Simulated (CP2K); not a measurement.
Crystal: AlAs.

```xyz
2
Lattice="4.0028 0.0000 0.0000 2.0014 3.4665 0.0000 2.0014 1.1555 3.2683" Properties=species:S:1:pos:R:3 pbc="T T T"
As    6.0042    3.4665    2.4512
Al    0.0000    0.0000    0.0000
```

Base run:

| Quantity | Value |
| --- | --- |
| Program | CP2K 2026.2 |
| Functional | MS2 |
| Potentials or basis | POTENTIAL_UZH As GTH-PBE-q5, Al GTH-PBE-q3; TZVP-MOLOPT-PBE-GTH basis |
| Density cutoff | 9184 eV |
| k mesh | 8 × 8 × 8 |
| Occupations | fermi-dirac, width 0.05 eV |
| Spin | no spin polarisation |

Its results: band gap on the k mesh 2.01 eV, indirect (least direct gap 2.99 eV); pressure 1.1 GPa.

Question: After a change of settings the same cell gave: band gap on the k mesh 1.29 eV, indirect (least direct gap 1.98 eV); pressure 2.4 GPa. Which change was it?
A. functional from MS2 to PW91
B. functional from MS2 to PBEsol
C. functional from MS2 to OLYP
D. functional from MS2 to HLE16

Answer: B.

MS2 gives the wider gap, since meta-GGAs in the generalised Kohn-Sham scheme recover part of the derivative discontinuity.

Caveats: the potentials were made for another functional, which shifts forces and pressure; the basis of atomic orbitals isn't converged, which shifts pressures, moduli and gaps.

Runs at the PBE level aren't shown here.

Time and hardware: 6 timed runs behind this (inputs of 2 atoms) took 31 to 78 s of wall time each (median 37 s), on one thread of Arm Neoverse V1. Launch command: `OMP_NUM_THREADS=1 cp2k.psmp -i alas_charges.inp -o alas_charges.out`. The hosts were shared with other jobs, which can slow a run.
